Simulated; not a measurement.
# How far is PAW off for LiAg?

```
Li Ag
1.0
    -2.32814    2.32814    3.02660
     2.32814   -2.32814    3.02660
     2.32814    2.32814   -3.02660
Li Ag
2 2
Direct
  0.25000 0.75000 0.50000
  0.50000 0.50000 0.00000
  0.75000 0.25000 0.50000
  0.00000 0.00000 0.00000
```

Atoms are numbered in the order listed.

The cell is the one relaxed in the Materials Project (mp-1018026), not relaxed further here; entries there can be hypothetical.

Levels of theory: DFT, PBE, PAW with the program's default frozen-core files, scalar-relativistic; DFT, PBE, all-electron PAW with datasets made for the crystal, scalar-relativistic; DFT, PBE, all-electron LAPW, scalar-relativistic.

For PAW: a Γ-centred 10×10×10 k mesh, Fermi–Dirac smearing of 0.08 eV, cutoff 420 eV, no spin polarisation. The crystal-made all-electron datasets (AE datasets) take a cutoff of 260 eV at this cell. LAPW targets a basis error of 1 meV/atom. The runs share mesh, smearing and spin set-up. Plane-wave (PAW) pressures include the program's estimate of the Pulay term.

Stress and pressure are positive in compression.

No spin–orbit coupling: at heavy atoms the gradients can be off by tens of per cent for that reason.

In a metal, gradients converge slowly with the k mesh: the values move by tens of per cent from one mesh to another, at times in sign, so only the comparison on one mesh counts.

Levels count from the Fermi level.

```csv
quantity,PAW,AE datasets,LAPW
pressure (GPa),1.55,1.55,1.55
highest filled level at Γ (eV),-3.541,-3.542,-3.542
lowest empty level at Γ (eV),4.688,4.688,4.688
highest filled level at X (eV),-2.098,-2.099,-2.099
lowest empty level at X (eV),0.227,0.227,0.227
highest filled level at S0 (eV),-0.542,-0.541,-0.541
lowest empty level at S0 (eV),0.229,0.229,0.229
field gradient Vzz at Ag3 (10²¹ V/m²),1.33,1.34,–
```

Time and hardware: 3 timed runs behind this (inputs of 4 atoms) took 19 to 44 s of wall time each, on one thread (processor not recorded). Launch command: `dft run input.yaml --threads 1 --pin off --max-ram 3072MiB --backend cpu --events-out ev --progress --plain --runs-dir out`. The program was a development build.
